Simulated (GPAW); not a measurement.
## GdRh in GPAW: convergence with plane-wave cutoff (eV)

Input of the first run (plane-wave cutoff (eV) 300); the others differ in this setting and in those tied to it:

The input run.py:

```python
from ase import Atoms
from ase.dft.bandgap import bandgap
from ase.io import write
from ase.units import GPa
from gpaw import GPAW, PW

atoms = Atoms(['Gd', 'Rh'],
              cell=[[3.435, 0.0, 0.0],
                    [0.0, 3.435, 0.0],
                    [0.0, 0.0, 3.435]],
              scaled_positions=[[0.0, 0.0, 0.0],
                                [0.5, 0.5, 0.5]],
              pbc=True)
atoms.set_initial_magnetic_moments([7.0, 0.6])

calc = GPAW(mode=PW(300),
            xc='PBE',
            kpts={'size': (6, 6, 6), 'gamma': True},
            occupations={'name': 'fermi-dirac', 'width': 0.05},
            nbands=33,
            convergence={'density': 1e-05, 'energy': 1e-05},
            maxiter=100,
            txt='gpaw.txt')
atoms.calc = calc
energy = atoms.get_potential_energy()
forces = atoms.get_forces()
stress = atoms.get_stress()
calc.write('gs.gpw')
write('result.traj', atoms)
print(f'Energy: {energy:.6f} eV')
print('Forces (eV/A):')
print(forces.round(4))
print('Stress (GPa):', (stress / GPa).round(3))
print('Moments:', calc.get_magnetic_moments().round(3))
print('Fermi level:', round(calc.get_fermi_level(), 4), 'eV')
print(f'Gap: {bandgap(calc)[0]:.4f} eV, direct: {bandgap(calc, direct=True)[0]:.4f} eV')
```

Potentials or basis: GPAW PAW data sets (gpaw-data 1.2.1), pw.

Command:

```sh
$ OMP_NUM_THREADS=1 python run.py
```

Hardware: 1 thread of Arm Neoverse V2 (shared host).

**Question.** The values tried are 300, 350, 400, 500, 600, 700, 800, 1000, 1200, loosest first. From which on does the pressure stay within 0.1 GPa of the tightest run that finished?

**Answer.** From 800 on.

| plane-wave cutoff (eV) | energy less the tightest run, at zero smearing (meV/atom) | pressure (GPa) | largest site moment (μB) | SCF cycles | CPU time (s) | peak memory (GiB) |
| --- | --- | --- | --- | --- | --- | --- |
| 300 | 293.30 | -0.81 | 6.83 | 21 | 29 | 0.15 |
| 350 | 177.77 | -0.51 | 6.84 | 21 | 32 | 0.16 |
| 400 | 92.58 | 0.29 | 6.84 | 20 | 34 | 0.17 |
| 500 | 19.83 | 2.74 | 6.84 | 21 | 54 | 0.18 |
| 600 | 14.25 | 3.12 | 6.84 | 21 | 53 | 0.2 |
| 700 | 7.20 | 2.97 | 6.85 | 21 | 79 | 0.21 |
| 800 | 2.79 | 3.18 | 6.85 | 21 | 92 | 0.24 |
| 1000 | 1.39 | 3.17 | 6.85 | 21 | 130 | 0.28 |
| 1200 | 0.00 | 3.24 | 6.85 | 21 | 150 | 0.31 |

Against the tightest run, the largest site moment stays within 0.02 μB from 300 on. Not settled before the last step: the energy (to 1 meV/atom). The tightest run that finished is the yardstick and may itself not be fully converged.

Caveat, for the tightest run too: one-centre terms of the f shell are cut off; spin-orbit coupling is left out, which moves the levels of the heavy elements; without U or exact exchange the f levels are misplaced, which can shift volumes. The state reached can hang on the start; a lower one may exist.
